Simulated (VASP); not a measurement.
HfOs in VASP: convergence with SIGMA

Crystal: HfOs.

```
Os Hf
1.0
     3.23900    0.00000    0.00000
     0.00000    3.23900    0.00000
     0.00000    0.00000    3.23900
Os Hf
1 1
Direct
  0.50000 0.50000 0.50000
  0.00000 0.00000 0.00000
```

| Item | Value |
| --- | --- |
| Program | VASP 6.6.1 |
| Task | single point |
| Functional | PBEsol |
| Potentials or basis | VASP PAW PBE potentials, release 64 (Os_sv_GW, Hf_sv_GW) |
| Cutoff | 600 eV |
| k mesh | 8 × 8 × 8 |
| Occupations | methfessel-paxton, width 0.3 eV |
| Spin | no spin polarisation |

These are the settings of the first run; the series varies SIGMA, with any setting tied to it.

Hardware: 1 thread of Intel(R) Xeon(R) Platinum 8488C (Sapphire Rapids), with other jobs on the host.

```csv
SIGMA,"energy less the tightest run, at zero smearing (meV/atom)",pressure (GPa),SCF cycles,CPU time (s),peak memory (GiB)
0.3 eV,-0.40,-4.15,18,32,0.18
0.2 eV,-0.12,-4.05,18,34,0.18
0.15 eV,-0.25,-4.01,18,34,0.18
0.1 eV,-0.20,-4.02,18,33,0.18
0.05 eV,-0.06,-4.02,18,32,0.18
0.02 eV,-0.02,-4.02,18,33,0.18
0.01 eV,0.00,-4.02,18,32,0.18
```

Against the tightest run, the energy stays within 1 meV/atom from 0.3 eV on; the pressure stays within 0.1 GPa from 0.2 eV on. Narrower smearing needs a denser k mesh, so at a fixed mesh the narrowest width isn't the most accurate. The tightest run that finished is the yardstick and may itself not be fully converged.

Caveat, for the tightest run too: the PAW data sets were made with another functional, which shifts forces and pressure a little. Spin-orbit coupling is left out, which matters for the levels of Hf, Os.
